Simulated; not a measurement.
LaNbO₄ from a database structure, 12 atoms and 96 valence electrons in a cell of about 170 Å³, was run 10 times in a plane-wave code, each time on 1 × NVIDIA H100 80GB HBM3 with 2 threads of AMD EPYC 7R13 Processor (Zen 3), with other jobs on the host.

| run | k mesh | irreducible k | cutoff (eV) | plane waves | bands | SCF iterations | wall time | peak host memory (GiB) |
| --- | --- | --- | --- | --- | --- | --- | --- | --- |
| relaxation, PBE | 6×6×6 | 36 | 420 | 3419 | 60 | 46 | 53 s | 1.2 |
| relaxation, r2SCAN | 6×6×6 | 36 | 500 | 4301 | 60 | 48 | 60 s | 1.2 |
| bands, PBE | 6×6×6 | 36 | 420 | 3315 | 55 | 7 | 7.5 s | 1.2 |
| single point, r2SCAN | 6×6×6 | 36 | 500 | 4301 | 55 | 7 | 6.8 s | 1.7 |
| single point, HSE06 | 4×4×4 | 14 | 420 | 3315 | 55 | 16 | 110 s | 4 |
| single point, PBE+SOC | 6×6×6 | 36 | 420 | 3315 | 110 | 10 | 12 s | 1.4 |
| field response, r2SCAN | 6×6×6 | 112 | 500 | 4301 | 60 | 9 | 2.3 min | 7.6 |
| relaxation, PBEsol | 6×6×6 | 36 | 420 | 3219 | 60 | 58 | 21 s | 1.2 |
| Γ phonons, PBEsol | 6×6×6 | 112 | 420 | 3219 | 60 | 10 | 86 s | 4.3 |
| single point, PBE0 | 4×4×4 | 14 | 420 | 3315 | 55 | 17 | 110 s | 4 |

The slowest run (field response, r2SCAN) took about 21 times as long as the quickest (single point, r2SCAN).

Only the levels marked +SOC include spin-orbit coupling.
